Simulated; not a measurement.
## LiHS: do energies and stresses tell the same story?

Computed with DFT r2SCAN, scalar-relativistic, plane waves, PAW.

Plane waves to 500 eV, a k mesh through Γ of 4×6×6 on the computed 6-atom cell and Gaussian smearing (0.02 eV); no spin polarisation.

Relaxed cell: Ama2, a = 6.111 Å, b = 5.600 Å, c = 5.508 Å, α = 90.00°, β = 90.00°, γ = 90.00°, 6 atoms in the primitive cell. Whether it is the stable form of this composition wasn't checked.

Energies at zero smearing and pressures from the stress tensor, at volumes with shape and atoms relaxed:
```json
{"V (Å³/atom)": "13.826", "E − E(first) (meV/atom)": "0.00", "P (GPa)": "3.73"}
{"V (Å³/atom)": "14.297", "E − E(first) (meV/atom)": "-9.27", "P (GPa)": "2.66"}
{"V (Å³/atom)": "14.768", "E − E(first) (meV/atom)": "-15.53", "P (GPa)": "1.64"}
{"V (Å³/atom)": "15.240", "E − E(first) (meV/atom)": "-19.01", "P (GPa)": "0.77"}
{"V (Å³/atom)": "15.711", "E − E(first) (meV/atom)": "-20.11", "P (GPa)": "0.01"}
{"V (Å³/atom)": "16.182", "E − E(first) (meV/atom)": "-19.20", "P (GPa)": "-0.62"}
{"V (Å³/atom)": "16.654", "E − E(first) (meV/atom)": "-16.54", "P (GPa)": "-1.17"}
{"V (Å³/atom)": "17.282", "E − E(first) (meV/atom)": "-10.71", "P (GPa)": "-1.78"}
```

Question: Check P = −dE/dV between neighbouring volumes, and get the bulk modulus from the pressures alone.

Answer: With 1 eV/Å³ = 160.2 GPa:
```json
{"middle V (Å³/atom)": "14.061", "−ΔE/ΔV (GPa)": "3.152", "mean P (GPa)": "3.197"}
{"middle V (Å³/atom)": "14.533", "−ΔE/ΔV (GPa)": "2.126", "mean P (GPa)": "2.151"}
{"middle V (Å³/atom)": "15.004", "−ΔE/ΔV (GPa)": "1.184", "mean P (GPa)": "1.204"}
{"middle V (Å³/atom)": "15.475", "−ΔE/ΔV (GPa)": "0.373", "mean P (GPa)": "0.387"}
{"middle V (Å³/atom)": "15.947", "−ΔE/ΔV (GPa)": "-0.310", "mean P (GPa)": "-0.306"}
{"middle V (Å³/atom)": "16.418", "−ΔE/ΔV (GPa)": "-0.903", "mean P (GPa)": "-0.895"}
{"middle V (Å³/atom)": "16.968", "−ΔE/ΔV (GPa)": "-1.485", "mean P (GPa)": "-1.473"}
```

The two differ by 0.04 GPa at most. The mean of two end pressures misses the average over a step by about ΔV² P″/12, up to 0.01 GPa here; with that taken off 0.04 GPa remains, from the finite cutoff, the mesh or the relaxation's tolerance. Around V = 15.711 Å³/atom, the two neighbours give B = −V ΔP/ΔV = 15.711 × 1.39 / 0.943 = 23.1 GPa, against B0 = 22.8 GPa from the Birch–Murnaghan fit of the energies.

Cost: 9 runs of about 12 core-minutes in all, on Arm Neoverse V1 (shared hosts).